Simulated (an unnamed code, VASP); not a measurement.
# Al2O3 in VASP and in the unnamed code

The input INCAR:

```
ALGO = Fast ; EDIFF = 1E-6
ENCUT = 520 ; ISIF = 2
ISMEAR = 0 ; LASPH = T
LCHARG = F ; LREAL = F
LWAVE = F ; NBANDS = 20
NELM = 100 ; PREC = Accurate
SIGMA = 0.1
```

The input KPOINTS:

```
k-points
0
Gamma
  9 9 9
```

The input POSCAR:

```
Al2O3
1.0
    1.5008432480      0.8665122532      5.7667137800
   -1.5008432480      0.8665122532      5.7667137800
    0.0000000000     -1.7330245065      5.7667137800
Al O
2 3
Direct
    0.8070612800      0.8070612800      0.8070612800
    0.3067396100      0.3067396100      0.3067396100
    0.9718274100      0.9718274100      0.9718274100
    0.4178758700      0.4178758700      0.4178758700
    0.1934948100      0.1934948100      0.1934948100
```

Input for the unnamed code:

```yaml
crystal:
  lattice:
    - [1.500843248, 0.8665122532, 5.76671378]
    - [-1.500843248, 0.8665122532, 5.76671378]
    - [0.0, -1.7330245065, 5.76671378]
  atoms:
    - { symbol: Al, position: [0.80706128, 0.80706128, 0.80706128] }
    - { symbol: Al, position: [0.30673961, 0.30673961, 0.30673961] }
    - { symbol: O, position: [0.97182741, 0.97182741, 0.97182741] }
    - { symbol: O, position: [0.41787587, 0.41787587, 0.41787587] }
    - { symbol: O, position: [0.19349481, 0.19349481, 0.19349481] }
basis:
  ecutwfc: 420
kpoints:
  mp_grid: { grid: [9, 9, 9] }
hamiltonian:
  xc: lda
scf:
  occupations: { method: gaussian, width: 0.1 }
output:
  forces: true
  stress: true
  eigenvalues: true
```

Measurements of this composition are mostly on another form, of space group No. 167.

Alike in both runs: task single point; functional LDA; k mesh 9 × 9 × 9; occupations gaussian, width 0.1 eV; no spin polarisation.

```csv
,VASP,unnamed code
version,VASP 6.6.1,unnamed code
potentials or method,"VASP PAW LDA potentials, release 64 (Al, O)","scalar-relativistic, plane waves, PAW"
plane-wave cutoff (eV),520,420
valence electrons in the cell,24,24
```

VASP gave:

| Quantity | Value |
| --- | --- |
| gap on the k mesh at the Fermi level (eV) | 4.22 |
| least direct gap on the mesh (eV) | 4.22 |
| pressure (GPa) | -2.9 |
| largest component of the traceless stress (GPa) | 0.91 |
| rms of the force components (eV/Å) | 0.007 |

Task: Which values does the unnamed code return?

Result: gap on the k mesh at the Fermi level (eV): 4.22; least direct gap on the mesh (eV): 4.22; pressure (GPa): -3.9; largest component of the traceless stress (GPa): 0.49; rms of the force components (eV/Å): 0.006.

Atom by atom the forces differ by 0.002 eV/Å (rms over components).

Caveats: an odd mesh through Γ misses points on the zone boundary, where band edges often lie.
